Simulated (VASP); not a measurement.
# MgH₂, molecular dynamics at constant energy: which settings are enough?

MgH₂, Pnma (no. 62), 24 atoms in the cell. PBE, molecular dynamics; PAW potentials Mg, H (PBE set). VASP 6.6.1.

Wanted: spread of the conserved energy within 0.5 meV/atom.

Ensemble: NVE; Starting temperature (K): 600; Hydrogen mass (amu): natural.

POSCAR:
```
MgH2
1.0
    5.3007680000      0.0000000000      0.0000000000
    0.0000000000      6.2266580000      0.0000000000
    0.0000000000      0.0000000000      5.9967950000
Mg H
8 16
Direct
    0.7515160000      0.3750000000      0.8967410000
    0.7515160000      0.8750000000      0.8967410000
    0.2484840000      0.1250000000      0.1032590000
    0.2484840000      0.6250000000      0.1032590000
    0.2515160000      0.3750000000      0.6032590000
    0.2515160000      0.8750000000      0.6032590000
    0.7484840000      0.1250000000      0.3967410000
    0.7484840000      0.6250000000      0.3967410000
    0.8608970000      0.1250000000      0.0746560000
    0.8608970000      0.6250000000      0.0746560000
    0.1391030000      0.3750000000      0.9253440000
    0.1391030000      0.8750000000      0.9253440000
    0.3608970000      0.1250000000      0.4253440000
    0.3608970000      0.6250000000      0.4253440000
    0.6391030000      0.3750000000      0.5746560000
    0.6391030000      0.8750000000      0.5746560000
    0.0226060000      0.3750000000      0.3330880000
    0.0226060000      0.8750000000      0.3330880000
    0.9773940000      0.1250000000      0.6669120000
    0.9773940000      0.6250000000      0.6669120000
    0.5226060000      0.3750000000      0.1669120000
    0.5226060000      0.8750000000      0.1669120000
    0.4773940000      0.1250000000      0.8330880000
    0.4773940000      0.6250000000      0.8330880000
```

## Time step (fs)

| Time step (fs) | Spread of the conserved energy (meV/atom) | Time (s) |
|---|---|---|
| 3 | 4.69 | 37 |
| 2 | 2.05 | 54 |
| 1.5 | 1.15 | 68 |
| 1 | 0.50 | 95 |
| 0.75 | 0.28 | 107 |
| 0.5 | 0.12 | 154 |
| 0.25 (reference) | 0.03 | 290 |

Chosen: 0.75, the loosest value from which every tighter one stays within the tolerance.

## All choices together

| Input | Spread of the conserved energy (meV/atom) | Time (s) |
|---|---|---|
| chosen settings | 0.28 | 107 |
| reference settings throughout | 0.03 | 290 |

The tolerance is met.

## The input

INCAR:
```
GGA      = PE             # functional
PREC     = Normal         # precision mode
ENCUT    = 250            # plane-wave cutoff, eV
EDIFF    = 1E-6           # SCF threshold, eV
NELMIN   = 4            
NELM     = 60             # most SCF steps
ALGO     = Normal         # electronic algorithm
LREAL    = Auto         
LASPH    = True           # aspherical terms in the spheres
ISMEAR   = 0              # smearing method
SIGMA    = 0.05           # smearing width, eV
ISYM     = 0            
LWAVE    = False          # write WAVECAR
LCHARG   = False          # write CHGCAR
IBRION   = 0              # ionic algorithm
NSW      = 53             # ionic steps
POTIM    = 0.75           # step
TEBEG    = 600          
MDALGO   = 1            
ANDERSEN_PROB= 0.0          
ISIF     = 2              # what is computed and relaxed
RANDOM_SEED= 183774 0 0   
KPAR     = 4             
```

KPOINTS:
```
k-points
0
Monkhorst-Pack
  2 2 2
```

Commands:
```
cat potpaw_PBE.64/Mg/POTCAR potpaw_PBE.64/H/POTCAR > POTCAR
mpirun -np 4 vasp_std > vasp.out
```

Limits: 40 fs of 24 atoms are too short for converged averages; so short a run can't show a slow drift of the energy; the cell is only 5.3 Å across, so each atom moves in step with near copies of itself.

The chosen input took VASP 6.6.1 107 s on 4 cores (AMD EPYC 9R45 (Zen 5)), a shared host.

## An input that fails: time step far too long

It runs to its end, but against the unchanged starting input it is off by 14.31 meV/atom in the spread of the conserved energy.

Changes against the starting input:
```
- NSW = 80
- POTIM = 0.5
+ NSW = 20
+ POTIM = 5
```
